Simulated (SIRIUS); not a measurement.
# CsAu under changes of volume

One of the cells (39.372 Å³/atom); the others are scaled copies at fixed shape and fractional positions:

```xyz
2
Lattice="4.2862 0.0000 0.0000 0.0000 4.2862 0.0000 0.0000 0.0000 4.2862" Properties=species:S:1:pos:R:3 pbc="T T T"
Au    0.0000    0.0000    0.0000
Cs    2.1431    2.1431    2.1431
```

- Program: SIRIUS 7.12.0
- Functional: PBEsol
- Potentials or basis: all-electron FP-LAPW
- Cutoff: 170 eV
- Basis: apw+lo standard
- k mesh: 6 × 6 × 6
- Occupations: fermi-dirac, width 0.05 eV
- Spin: no spin polarisation

```csv
volume (Å³/atom),energy over the lowest point (meV/atom),gap on the mesh (eV)
36.284,0.00,0.81
37.056,1.17,0.84
37.828,3.55,0.87
39.372,11.71,0.93
40.144,17.26,0.96
40.916,?,?
```

**Question.** What does the run at 40.916 Å³/atom give?

**Answer.** Energy over the lowest point 23.64 meV/atom; gap on the mesh 0.99 eV.

Worked out: A Birch-Murnaghan fit of order 3 (a polynomial in V^(-2/3)) to the other rows has its minimum at 36.01 Å³/atom, just outside them, with B0 = V·E''(V) = 13.6 GPa and B' = 3.0. It gives 23.71 meV/atom at 40.916 Å³/atom, against the run's 23.64. A straight line through the other rows of the gap, of slope 1.49 eV per unit of ln V, extrapolates to 0.99 eV, against the run's 0.99.

Energies are extrapolated to zero smearing.

Caveats: spin-orbit coupling is left out, which moves the levels of the heavy elements.

A mesh can miss the band edges.

Timing: 6 timed runs behind this (PBEsol equation of state; inputs of 2 atoms) took 1.9 to 2.2 min of wall time each (median 2.1 min), on one thread of Intel Xeon Platinum 8259CL (Skylake/Cascade Lake). The hosts were shared with other jobs, which can slow a run.
